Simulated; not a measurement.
Runs of the program on TiAu. Symmetry: P4/nmm, No. 129, tetragonal system. Conventional cell: a = 3.322 Å, b = 3.322 Å, c = 6.103 Å, α = 90.00°, β = 90.00°, γ = 90.00°. Au (site symmetry 4mm) is surrounded by 6 Ti at 2.72 to 3.08 Å and 4 Au at 2.90 Å. Around Ti (site symmetry 4mm) lie 6 Au at 2.72 to 3.08 Å and 4 Ti at 2.87 Å. Measurements of this composition are mostly on another form, of space group No. 51.

```csv
level,cutoff (eV),gap on the mesh (eV),pressure (GPa),largest force (eV/Å)
r2SCAN0,500,none,(b),0.09
LDA,420,none,-8.1,0.14
PBEsol,420,none,-3.7,0.09
r2SCAN,500,none,0.0,0.10
HSE06,420,none,-1.1,(a)
PBE0,420,none,-1.2,0.06
```

Alike in all rows: task projected density of states; potentials or basis built-in PAW; no spin polarisation; cell as given; k mesh 5 × 5 × 3; smearing fermi-dirac 0.05 eV; the mesh is coarse, so values aren't converged.

Estimate the missing entries.

(a) 0.11; (b) -2.8.

Caveats: all runs use coarse meshes; the PAW data sets come from PBE, with cores solved anew for the run's functional, which leaves a small shift of forces and pressure; the density of states is complete only up to the lowest level of the last band computed; the thresholds are loose for stress (some runs).

A k mesh can miss the band edges, and the runs leave out spin-orbit coupling on Au.

A gap of «none» marks a metal or a gap under the smearing width.

Timing: 6 timed runs behind this (inputs of 4 atoms) took 2.3 to 40 s of wall time each (median 15 s), on 2 threads of Intel Xeon Platinum 8488C (Sapphire Rapids). Launch command: `dft run input.yaml --threads 2 --pin off --max-ram 5632MiB --backend cpu --events-out ev --progress --plain --runs-dir out`. The hosts were shared, and the program was a development build.
